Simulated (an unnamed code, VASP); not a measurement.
# One calculation of BeTe, two programs

The input INCAR:

```
SYSTEM = BeTe
PREC = Accurate
ENCUT = 520
EDIFF = 1E-7
ISMEAR = 0
SIGMA = 0.02
LREAL = .False.
LASPH = .True.
NELM = 100
ALGO = Normal
ISIF = 2
LWAVE = .False.
LCHARG = .False.
GGA = PS
NBANDS = 11
```

Contents of KPOINTS:

```
regular mesh
0
Gamma
  9 9 8
  0 0 0
```

File POSCAR:

```
BeTe
1.0
    3.8455650103      0.0000000037      0.0002222206
   -1.9227825019      3.3303569927     -0.0002222206
    1.9229764513     -1.1102309718      3.2779316655
Be Te
1 1
Direct
   -0.0019627146      0.0019627146      0.0058700994
    0.7519627146      0.2480372854      0.7441299006
```

Input for the unnamed code:

```yaml
crystal:
  lattice:
    - [3.8455650103, 3.7e-09, 0.0002222206]
    - [-1.9227825019, 3.3303569927, -0.0002222206]
    - [1.9229764513, -1.1102309718, 3.2779316655]
  atoms:
    - { symbol: Be, position: [-0.0019627146, 0.0019627146, 0.0058700994] }
    - { symbol: Te, position: [0.7519627146, 0.2480372854, 0.7441299006] }
basis:
  ecutwfc: 420
kpoints:
  mp_grid: { grid: [9, 9, 8] }
  band_path: { path: [VBM, CBM], npoints: 2 }
hamiltonian:
  xc: pbesol
scf:
  occupations: { method: gaussian, width: 0.02 }
output:
  forces: true
  stress: true
  eigenvalues: true
```

Change from the starting cell: band edges of the strained film's bulk.

Alike in both runs: task single point; functional PBEsol; k mesh 9 × 9 × 8; occupations gaussian, width 0.02 eV; no spin polarisation.

|  | VASP | unnamed code |
| --- | --- | --- |
| version | VASP 6.6.1 | unnamed code |
| potentials or method | VASP PAW PBE potentials, release 64 (Be, Te) | scalar-relativistic, plane waves, PAW |
| plane-wave cutoff (eV) | 520 | 420 |
| valence electrons in the cell | 8 | 18 |

The unnamed code gave:

```
gap on the k mesh at the Fermi level (eV)       : 1.57
least direct gap on the mesh (eV)               : 2.99
pressure (GPa)                                  : 3.2
largest component of the traceless stress (GPa) : 3.19
rms of the force components (eV/Å)              : 0.000
```

Q: Estimate VASP's values.

A: gap on the k mesh at the Fermi level (eV): 1.55; least direct gap on the mesh (eV): 2.97; pressure (GPa): 3.5; largest component of the traceless stress (GPa): 3.21; rms of the force components (eV/Å): 0.003.

Atom by atom the forces differ by 0.004 eV/Å (rms over components). The functional is the same, so the differences come from potentials, cutoffs and numerics. The two sets of potentials don't hold the same shells in valence.

Caveats: the PAW data sets were made with another functional, which shifts forces and pressure a little (VASP); spin-orbit coupling is left out, which moves the levels of the heavy elements; an odd mesh through Γ misses points on the zone boundary, where band edges often lie.
